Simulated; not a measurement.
InAs:

```xyz
4
Lattice="4.3114 0.0000 0.0000 -2.1557 3.7338 0.0000 0.0000 0.0000 7.0888" Properties=species:S:1:pos:R:3 pbc="T T T"
In    0.0000    2.4892    0.0042
In    2.1557    1.2446    3.5486
As    0.0000    2.4892    2.6577
As    2.1557    1.2446    6.2021
```

Measurements of this composition are mostly on another form, of space group No. 216.

Base run:

```yaml
Program: an electronic-structure code
Functional: rPW86-PBE
Potentials_or_basis: built-in PAW
Cutoff: "420 eV (not typed: the program's choice for these potentials)"
k_mesh: 7 × 7 × 4
Occupations: fermi-dirac, width 0.05 eV
Spin: no spin polarisation
```

Its results: band gap on the k mesh none (metal or under the smearing width); pressure 4.5 GPa; largest force 0.020 eV/Å.

Question: The run is repeated on the same cell with these changes: functional from rPW86-PBE to PBE; potentials or basis from built-in PAW to SPMS NC; cutoff from 420 eV (not typed: the program's choice for these potentials) to 816 eV (not typed: the program's choice for these potentials). What comes out?

Answer: Band gap on the k mesh none (metal or under the smearing width); pressure 2.1 GPa; largest force 0.010 eV/Å.

Caveats: spin-orbit coupling is left out, which moves the levels of the heavy elements; this crystal is a semiconductor, whose small gap the functional closes, so the metal is an error of the method; the PAW data sets come from PBE, with cores solved anew for the run's functional, which leaves a small shift of forces and pressure (some runs).

Wall time of the runs with 4 atoms in the input: rPW86-PBE band structure, 45 s; PBE band structure, 58 s. They ran on 2 threads of Intel Xeon at 2.5 GHz (Skylake/Cascade Lake). Launch command: `dft run input.yaml --threads 2 --pin off --max-ram 5120MiB --backend cpu --events-out ev --progress --plain --runs-dir out`. The times give a sense of scale, and aren't a controlled comparison. The hosts were shared, so the times are rough. The program was a development build.
